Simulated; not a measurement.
# WO3 (P6/mmm): a series of runs

Aim: see how the results for WO3 move with the level of theory and the settings. Levels: PBEsol, PBEsol+U, PBE+D3(BJ). Tasks: relaxation of cell and atoms.

All numbers are computed with an electronic-structure code; they aren't measurements. Logs are shortened: lines on timing, memory, paths and dates and some standing lists are left out, and cuts for length are marked.

### 1 Starting point

The structure is hexagonal, space group P6/mmm (No. 191). Conventional cell: a = 7.298 Å, b = 7.298 Å, c = 3.899 Å, α = 90.00°, β = 90.00°, γ = 120.00°. W (site symmetry mmm) is surrounded by 6 O at 1.89 to 1.95 Å. O (site symmetry mm2) is surrounded by 2 W at 1.89 Å. O (site symmetry mmm) is surrounded by 2 W at 1.95 Å.

### 2 Relaxation of cell and atoms, PBEsol

Input file input.yaml:

```yaml
crystal:
  lattice:
    - [7.298, 0.0, 0.0]
    - [-3.649, 6.3202533968, 0.0]
    - [0.0, 0.0, 3.899]
  atoms:
    - { symbol: W, position: [0.0, 0.5, 0.0] }
    - { symbol: W, position: [0.5, 0.5, 0.0] }
    - { symbol: W, position: [0.5, 0.0, 0.0] }
    - { symbol: O, position: [0.424, 0.212, 0.0] }
    - { symbol: O, position: [0.212, 0.788, 0.0] }
    - { symbol: O, position: [0.788, 0.576, 0.0] }
    - { symbol: O, position: [0.576, 0.788, 0.0] }
    - { symbol: O, position: [0.788, 0.212, 0.0] }
    - { symbol: O, position: [0.212, 0.424, 0.0] }
    - { symbol: O, position: [0.0, 0.5, 0.5] }
    - { symbol: O, position: [0.5, 0.5, 0.5] }
    - { symbol: O, position: [0.5, 0.0, 0.5] }
hamiltonian:
  xc: pbesol
  pseudopotentials: { kind: paw }
kpoints:
  mp_grid: { grid: [3, 3, 5] }
scf:
  occupations: { method: fermi_dirac, width: 0.05 }
output:
  forces: true
  stress: true
  eigenvalues: true
relax:
  f_tol: 0.01
  max_steps: 40
  cell: { stress_tol: 0.05 }
```

Potentials or basis: built-in PAW.

On the command line:

```sh
> dft run input.yaml --threads 4 --pin off --max-ram 11264MiB --backend cpu --events-out ev --progress --plain --runs-dir out
```

The log of the run:

```text
Warning: RAYON_NUM_THREADS=4 ignored (pool sized by the plan → 4); use --threads N
Engine: dft, aarch64-unknown-linux-gnu
Pseudopotentials: kind: paw
Pseudopotential: W, paw, valence charge 14, recommended cutoff 420 eV (normal), W.paw
Pseudopotential: O, paw, valence charge 6, recommended cutoff 420 eV (normal), O.paw
Functional definition: PBEsol
  exchange = pbesol_x
  correlation = pbesol_c
Crystal: 12 atoms, lattice volume = 179.842 Å³
Basis set: ecut = 420 eV, 3493 PW (Γ), exchange–correlation on 100×100×54 points (8 copies of the dense FFT grid, shifted against one another)
Bands: 60, of which v1, the nominal top of the filled ones, is band 48 counted from 1 (47 counted from 0)
Symmetry: 24 space group operations
Space group: P6/mmm (ITA 191), of the structure as read, at distance tolerance 5.6e-5 Å
k-points: 9 of 45
Non-local potential: W, projectors of the file, l = 0: 3, l = 1: 2, l = 2: 2, l = 3: 1
Non-local potential: O, projectors of the file, l = 0: 2, l = 1: 2, l = 2: 1
PAW form: soft (Blöchl's): semilocal exchange-correlation on the pseudo side does not see the compensation charge
PAW frozen core: W, regenerated for the run's functional, and the local potential with it (the file was generated under x = pbe(κ = 0.804, μ = 0.2195149727645171), c = pbe(β = 0.06672455060314922))
PAW frozen core: O, regenerated for the run's functional, and the local potential with it (the file was generated under x = pbe(κ = 0.804, μ = 0.2195149727645171), c = pbe(β = 0.06672455060314922))
PAW one-centre angular grid: W, 590 points (default); XC on 64 Gauss nodes
PAW one-centre angular grid: O, 110 points (default); XC on 64 Gauss nodes
Initial density: superposition of atomic densities (neutral atoms: chi_scale 0, normalization atom), corrected by the library's trained network
Initial wavefunctions: pseudopotential atomic-orbital guess
Functional: x = pbesol(κ = 0.804, μ = 0.12345679012345678), c = pbesol(β = 0.046)
SCF iter   1: F=—  HF=-35820.169850 eV  |F-HF|=—  |Δ(HF+E_count)|=         —  Δρ=1.73e-2  dr2=4.89e-1  ethr=1.77e-3  ⟨swp⟩=6.0  Hψ=2094  notcnv=0  defer=6
preconditioner: auto → Resta (q_TF=auto, 2.457 Å⁻¹)  ε∞=5.5  [insulator: Δε(μ)=0.372 eV  Ē_g=11.090 eV  σ=0.050 eV  W_gap=0.94  n_scr=44 (ndim 8)  ℏωp=23.5 eV  f_vac=0.258  D(μ)=0.23/eV (n_scr^D=0)  ε∞_Penn≈5.5  vacuum switching on, ρ_ref=8.9e-3 e/Å³]
SCF iter   2: F=—  HF=-35820.083949 eV  |F-HF|=—  |Δ(HF+E_count)|=   8.59e-2  Δρ=6.76e-3  dr2=7.89e-2  ethr=5.10e-4  ⟨swp⟩=2.0  Hψ=950  notcnv=0  defer=27
SCF iter   3: F=—  HF=-35820.068957 eV  |F-HF|=—  |Δ(HF+E_count)|=   1.50e-2  Δρ=1.56e-3  dr2=2.94e-3  ethr=8.22e-5  ⟨swp⟩=2.0  Hψ=843  notcnv=0  defer=27
SCF iter   4: F=—  HF=-35820.069150 eV  |F-HF|=—  |Δ(HF+E_count)|=   1.93e-4  Δρ=7.09e-4  dr2=8.67e-4  ethr=3.06e-6  ⟨swp⟩=2.0  Hψ=945  notcnv=0  defer=27
SCF iter   5: F=—  HF=-35820.069033 eV  |F-HF|=—  |Δ(HF+E_count)|=   1.17e-4  Δρ=2.16e-4  dr2=1.08e-4  ethr=9.03e-7  ⟨swp⟩=2.0  Hψ=756  notcnv=0  defer=27
SCF iter   6: F=—  HF=-35820.069083 eV  |F-HF|=—  |Δ(HF+E_count)|=   5.00e-5  Δρ=1.21e-4  dr2=4.08e-5  ethr=1.12e-7  ⟨swp⟩=2.0  Hψ=804  notcnv=0  defer=27
SCF iter   7: F=—  HF=-35820.068654 eV  |F-HF|=—  |Δ(HF+E_count)|=   4.28e-4  Δρ=4.22e-5  dr2=5.62e-6  ethr=4.25e-8  ⟨swp⟩=2.4  Hψ=736  notcnv=0  defer=27
SCF iter   8: F=—  HF=-35820.068656 eV  |F-HF|=—  |Δ(HF+E_count)|=   1.27e-6  Δρ=6.49e-6  dr2=1.02e-7  ethr=5.85e-9  ⟨swp⟩=2.0  Hψ=746  notcnv=0  defer=27
SCF iter   9: F=-35820.068656 eV  HF=-35820.068656 eV  |F-HF|=3.43e-9  |Δ(HF+E_count)|=   7.46e-8  Δρ=1.44e-6  dr2=4.93e-9  ethr=1.04e-10  ⟨swp⟩=12.0  Hψ=2172  notcnv=0
SCF 1 converged in 9 iterations: F = -35820.068656 eV  dr2 = 4.93e-9
relax step   1: F+E_penalty+E_count = -35820.06865573 eV  Δ(F+E_penalty+E_count) = +0.000e0 eV  max|allowed force component| = 1.329e-1 eV/Å  Δτ_max = 0.0000 Å  P = -1.424 GPa  Ω = 179.842 Å³  (9 SCF iters, dr2 threshold 1.00e-7 eV, accepted)
Crystal: 12 atoms, lattice volume = 179.549 Å³
Basis set: ecut = 420 eV, 3517 PW (Γ), exchange–correlation on 100×100×54 points (8 copies of the dense FFT grid, shifted against one another)
Initial density: handed on by an earlier stage of this run
Initial wavefunctions: those handed on with the density
iter 1 solved again at ethr=6.07e-5 eV; its pass at ethr=3.10e-3 eV (dr2=5.83e-2 eV) is discarded
SCF iter   1: F=—  HF=-35820.354908 eV  |F-HF|=—  |Δ(HF+E_count)|=         —  Δρ=7.33e-3  dr2=5.83e-2  ethr=6.07e-5  ⟨swp⟩=3.1  Hψ=2584  notcnv=0
preconditioner: auto → Resta (q_TF=auto, 2.458 Å⁻¹)  ε∞=5.3  [insulator: Δε(μ)=0.719 eV  Ē_g=11.300 eV  σ=0.050 eV  W_gap=1.00  n_scr=44 (ndim 8)  ℏωp=23.5 eV  f_vac=0.258  D(μ)=0.01/eV (n_scr^D=0)  ε∞_Penn≈5.3  vacuum switching on, ρ_ref=9.3e-3 e/Å³]
SCF iter   2: F=—  HF=-35820.343917 eV  |F-HF|=—  |Δ(HF+E_count)|=   1.10e-2  Δρ=3.33e-3  dr2=1.54e-2  ethr=6.07e-5  ⟨swp⟩=2.0  Hψ=930  notcnv=0
[... 63 lines left out ...]
SCF converged after 7 iterations
Free energy (F): -35820.344258 eV
Harris-Foulkes:  -35820.344258 eV  (|F-HF|=5.09e-11)
Internal energy: -35820.344015 eV  (E = F + TS)
E sigma→0 (E₀):  -35820.344137 eV
Entropy (-TS):   -0.000243 eV (-0.020 meV/atom)
Fermi energy:    5.145556 eV
--- Per-component energies (eV) ---
  E_band       = -1166.154313
  E_kinetic    = 2906.599557
  E_local      = -10214.595018  (includes V_loc(G=0)·N_el)
  E_nonlocal   = 433.450770
  E_hartree    = 3974.246133
  E_xc         = -1440.784373
  E_vxc        = -1542.726387  (∫ρ·V_xc dr)
  E_paw        = -26675.508798  (= ΣΔE_a)
  E_vpaw       = -697.397601  (= ΣTr[D̂ρ^β])
  E_aug_tail   = 0.022047  (compensation charges beyond the density's cutoff)
  E_ewald      = -4804.757301
  E_core_change = 0.982968  (= ΣΔE_core)
  E_smearing   = -0.000243  (= −TS)
  E_closure    = 0.000000  (closes the sum)
  Σ components = -35820.344258   (vs F -35820.344258, Δ=0.00e0)
--- Forces (eV/Å), atoms counted from 1 ---
  atom   1  W      0.00000000     0.00000000     0.00000000
  atom   2  W     -0.00000000     0.00000000     0.00000000
  atom   3  W     -0.00000000    -0.00000000     0.00000000
  atom   4  O     -0.00014244    -0.00008224     0.00000000
  atom   5  O     -0.00014244     0.00008224    -0.00000000
  atom   6  O      0.00000000     0.00016447     0.00000000
  atom   7  O      0.00014244     0.00008224    -0.00000000
  atom   8  O      0.00014244    -0.00008224     0.00000000
  atom   9  O      0.00000000    -0.00016447    -0.00000000
  atom  10  O      0.00000000     0.00000000     0.00000000
  atom  11  O      0.00000000     0.00000000     0.00000000
  atom  12  O      0.00000000    -0.00000000     0.00000000
  max |Σ_I F_I| component: 1.73e-18 eV/Å
--- Stress (GPa, compression-positive) ---
        0.003906       0.000000       0.000000
        0.000000       0.003906       0.000000
        0.000000       0.000000      -0.005323
  P = ⅓ Tr σ = 0.0008 GPa (0.008 kbar)
--- Band table (eV; the first three rows and the last of 9) ---
  k-point 0: bands = ["-69.8047", "-69.8035", "-69.8035", "-34.1309", "-34.1212", "-34.1212", "-34.0537", "-34.0510", "-34.0439", "-34.0439", "-34.0120", "-34.0120", "-13.5939", "-13.1007", "-13.1007", "-12.7441", "-12.7166", "-12.7166", "-11.5629", "-11.4182", "-11.4182", "-2.1594", "-1.9623", "-1.9623", "-0.7651", "1.0736", "1.3636", "1.3636", "1.7301", "1.9284", "1.9658", "2.0276", "2.0276", "2.4179", "2.4179", "2.4180", "2.4180", "2.9470", "2.9470", "3.2254", "3.6673", "3.6673", "3.7403", "3.7403", "3.7544", "3.8242", "3.8313", "3.8313", "5.4524", "5.5512", "5.5512", "7.3537", "7.3537", "8.9421", "8.9421", "8.9566", "9.3834", "11.0819", "11.0819", "11.1344"]
  k-point 1: bands = ["-69.8047", "-69.8034", "-69.8034", "-34.1294", "-34.1198", "-34.1198", "-34.0773", "-34.0700", "-34.0700", "-34.0523", "-34.0106", "-34.0106", "-13.4485", "-12.9188", "-12.9188", "-12.4265", "-12.4265", "-12.4212", "-11.5493", "-11.4058", "-11.4058", "-2.1544", "-1.9605", "-1.9605", "-0.7347", "0.0480", "0.3973", "0.3973", "0.4434", "0.7115", "0.7115", "1.7809", "1.8989", "1.8989", "2.3612", "2.4400", "2.4400", "2.8485", "2.8869", "2.8869", "2.9479", "3.4193", "3.4193", "3.7196", "3.7196", "3.9530", "3.9753", "3.9753", "6.9705", "7.0396", "7.0396", "7.3700", "7.3700", "9.2857", "9.2857", "9.2937", "9.6350", "11.7947", "11.7947", "11.9219"]
  k-point 2: bands = ["-69.8045", "-69.8033", "-69.8033", "-34.1269", "-34.1195", "-34.1174", "-34.1174", "-34.1118", "-34.1118", "-34.0501", "-34.0085", "-34.0085", "-13.3276", "-12.8519", "-12.8519", "-11.6315", "-11.5704", "-11.5704", "-11.5268", "-11.3856", "-11.3856", "-2.1464", "-2.0661", "-2.0661", "-1.8188", "-1.5995", "-1.5995", "-0.8034", "-0.6816", "-0.4414", "-0.4414", "1.3435", "1.4456", "1.4456", "2.4206", "2.4353", "2.4645", "2.4645", "2.4714", "2.4935", "2.4935", "3.1795", "3.1795", "3.7436", "3.7436", "4.7200", "4.7601", "4.7601", "7.3902", "7.3902", "8.7125", "8.7603", "8.7603", "9.7306", "10.1579", "10.1579", "10.1657", "12.0139", "12.0139", "13.1602"]
  k-point 8: bands = ["-69.8039", "-69.8039", "-69.8033", "-34.1157", "-34.1157", "-34.1119", "-34.1022", "-34.0950", "-34.0950", "-34.0570", "-34.0570", "-34.0241", "-12.8150", "-12.8150", "-12.4542", "-11.9248", "-11.8591", "-11.8591", "-11.5969", "-11.5969", "-11.5588", "-1.8193", "-1.8109", "-1.8109", "-1.0807", "-1.0807", "-0.7864", "-0.2971", "-0.2971", "-0.1565", "0.2934", "0.2934", "0.5589", "0.5589", "0.7525", "1.2061", "1.2061", "1.2950", "1.9603", "3.6026", "3.6026", "3.7486", "3.7486", "3.9952", "4.1693", "4.4547", "4.5671", "4.5671", "7.3930", "8.8522", "8.8522", "8.9482", "8.9482", "9.0804", "9.5913", "9.7327", "9.7327", "12.8855", "13.7906", "13.7906"]
--- Relaxed structure (5 steps of the walk, 5 accepted, 2 SCFs on fresh bases) ---
  F+E_penalty+E_count = -35820.34425831 eV   max|allowed force component| = 1.645e-4 eV/Å   (the final SCF, on the basis selected at the relaxed cell)
  cell:  # Å, volume = 179.6756 Å³
    - [7.389437310470814, 0.0, 0.0]
    - [-3.694718655235407, 6.399440430540283, 0.0]
    - [0.0, 0.0, 3.799580184312996]
  atoms:
    - { symbol: W, position: [-2.7755575615628914e-17, 0.49999999999999994, 0.0] }
    - { symbol: W, position: [0.5, 0.49999999999999994, 0.0] }
    - { symbol: W, position: [0.5, 1.7869176947487738e-22, 0.0] }
    - { symbol: O, position: [0.42914081146695116, 0.21457040573347555, 0.0] }
    - { symbol: O, position: [0.21457040573347547, 0.7854295942665243, 0.0] }
    - { symbol: O, position: [0.7854295942665246, 0.5708591885330488, 0.0] }
    - { symbol: O, position: [0.5708591885330487, 0.7854295942665243, 0.0] }
    - { symbol: O, position: [0.7854295942665245, 0.21457040573347555, 0.0] }
    - { symbol: O, position: [0.21457040573347555, 0.4291408114669511, 0.0] }
    - { symbol: O, position: [-2.7755575615628914e-17, 0.49999999999999994, 0.5] }
    - { symbol: O, position: [0.5, 0.49999999999999994, 0.5] }
    - { symbol: O, position: [0.5, 1.7869176947489659e-22, 0.5] }
```

Wall time 11 s (4 threads of Arm Neoverse V2, shared host); peak memory 0.57 GiB.

What came out:

- Free energy: -35820.3443 eV
- Relaxed volume: 14.97 Å³/atom
- Relaxed cell: a = 7.389 Å, b = 7.389 Å, c = 3.800 Å, α = 90.00°, β = 90.00°, γ = 120.00°
- Space group after relaxing (to 0.05 Å): P6/mmm (No. 191)
- Energy gained by relaxing: 23.0 meV/atom
- Ionic steps: 7
- Pressure after relaxing: 0.0 GPa
- Band gap on the k mesh: 0.69 eV, indirect (least direct gap 1.49 eV)

The path:
| step | energy change (eV) | largest force (eV/Å) | volume (Å³) |
| --- | --- | --- | --- |
| 1 | 0.0000 | 0.1329 | 179.84 |
| 2 | -0.2718 | 0.0534 | 179.55 |
| 3 | -0.2722 | 0.0039 | 179.67 |
| 4 | -0.2724 | 0.0001 | 179.63 |
| 5 | -0.2757 | 0.0001 | 179.63 |
| 6 | -0.2756 | 0.0002 | 179.68 |
| 7 | -0.2756 | 0.0002 | 179.68 |

Final structure:
```
W O
1.0
     7.38944    0.00000    0.00000
    -3.69472    6.39944    0.00000
     0.00000    0.00000    3.79958
W O
3 9
Direct
  0.00000 0.50000 0.00000
  0.50000 0.50000 0.00000
  0.50000 0.00000 0.00000
  0.42914 0.21457 0.00000
  0.21457 0.78543 0.00000
  0.78543 0.57086 0.00000
  0.57086 0.78543 0.00000
  0.78543 0.21457 0.00000
  0.21457 0.42914 0.00000
  0.00000 0.50000 0.50000
  0.50000 0.50000 0.50000
  0.50000 0.00000 0.50000
```

Levels at points of the mesh, in eV from the valence-band top:
```
           k point  band 45  band 46  band 47  band 48  band 49  band 50  band 51  band 52
(0.00, 0.00, 0.00)    -1.01    -0.94    -0.93    -0.93     0.69     0.79     0.79     2.59
```

Caveat: odd divisions of the mesh miss points on the zone boundary, where band edges often lie, so the gap on the mesh can be too wide; the plane-wave basis is chosen anew once the cell has moved, so the energies of steps on either side of that aren't comparable; the pressure holds a Pulay correction of +0.6 GPa for the finite cutoff; spin-orbit coupling is left out, which moves the levels of the heavy elements; the PAW data sets come from PBE, with cores solved anew for the run's functional, which leaves a small shift of forces and pressure. A k mesh can miss the band edges.

[end of part 1 of 2]
